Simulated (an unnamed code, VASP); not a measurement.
# Two plane-wave programs on W

```xyz
1
Lattice="-1.5823 1.5823 1.5823 1.5823 -1.5823 1.5823 1.5823 1.5823 -1.5823" Properties=species:S:1:pos:R:3 pbc="T T T"
W     0.0000    0.0000    0.0000
```

Alike in both runs: task relaxation of cell and atoms; functional r2SCAN; k mesh 12 × 12 × 12; occupations fermi-dirac, width 0.05 eV; no spin polarisation.

```csv
,VASP,unnamed code
version,VASP 6.6.1,unnamed code
potentials or method,"VASP PAW PBE potentials, release 64 (W_sv)",unnamed-code PAW
plane-wave cutoff (eV),600,500
valence electrons in the cell,14,14
```

```csv
,VASP,unnamed code,unnamed code less VASP
"gap on the k mesh at the Fermi level, each at its own relaxed structure (eV)",none,none,-
relaxed volume (Å³/atom),15.98,15.92,-0.060
relaxed cell length with the largest relative difference (Å),2.749,2.745,-0.0035
energy change over the relaxation (meV/atom),-1,0,+0.8
```

A gap of «none» marks a metal or a gap that the smearing closes.

Caveats: the PAW data sets were made with another functional, which shifts forces and pressure a little (VASP); the plane-wave basis is chosen anew once the cell has moved, so the energies of steps on either side of that aren't comparable (unnamed code); the PAW data sets come from PBE, with cores solved anew for the run's functional, which leaves a small shift of forces and pressure (unnamed code). Zero-point motion and thermal expansion aren't in these numbers. Spin-orbit coupling is left out, which matters for the levels of W.

Cost of the runs:

- unnamed code: 4.6 s of wall time on 2 threads of an Arm Neoverse V2, started by `dft run input.yaml --threads 2 --pin off --max-ram 5632MiB --backend cpu --events-out ev --progress --plain --runs-dir out`.

Each run was timed once on a host shared with other jobs, which can slow it. The unnamed code's time covers its whole relaxation, of 4 steps. The unnamed code was a development build. These times show the scale of the cost.
